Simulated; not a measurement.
## How far is PAW off for SrCd?

```xyz
2
Lattice="4.0356 0.0000 0.0000 0.0000 4.0356 0.0000 0.0000 0.0000 4.0356" Properties=species:S:1:pos:R:3 pbc="T T T"
Sr    2.0178    2.0178    2.0178
Cd    0.0000    0.0000    0.0000
```

Atoms are numbered in the order listed.

The cell is the one relaxed in the Materials Project (mp-30496), not relaxed further here; entries there can be hypothetical.

Levels of theory: DFT, r2SCAN, PAW with the program's default frozen-core files, scalar-relativistic; DFT, r2SCAN, all-electron LAPW, scalar-relativistic.

For PAW: a Γ-centred 9×9×9 k mesh, Fermi–Dirac smearing of 0.05 eV, cutoff 500 eV, no spin polarisation; the PAW files were made with PBE, and the program remakes their frozen cores for this functional. LAPW targets a basis error of 0.5 meV/atom. The runs share mesh, smearing and spin set-up. Plane-wave (PAW) pressures include the program's estimate of the Pulay term.

Stress and pressure are positive in compression.

Levels count from the Fermi level.

PAW results:

| quantity | PAW |
| --- | --- |
| pressure (GPa) | 0.08 |
| highest filled level at M (eV) | -0.128 |
| lowest empty level at M (eV) | 1.442 |
| highest filled level at Γ (eV) | -6.031 |
| lowest empty level at Γ (eV) | 1.612 |

**Question.** What does full-potential LAPW give for the same quantities?

**Answer.** 
```json
{"quantity": "pressure (GPa)", "LAPW": "0.09"}
{"quantity": "highest filled level at M (eV)", "LAPW": "-0.129"}
{"quantity": "lowest empty level at M (eV)", "LAPW": "1.441"}
{"quantity": "highest filled level at Γ (eV)", "LAPW": "-6.030"}
{"quantity": "lowest empty level at Γ (eV)", "LAPW": "1.611"}
```

Run times: of two timed runs behind this (inputs of 2 atoms), the shorter took 18 s of wall time and the longer 19 s, on one thread (processor not recorded). The program was a development build.
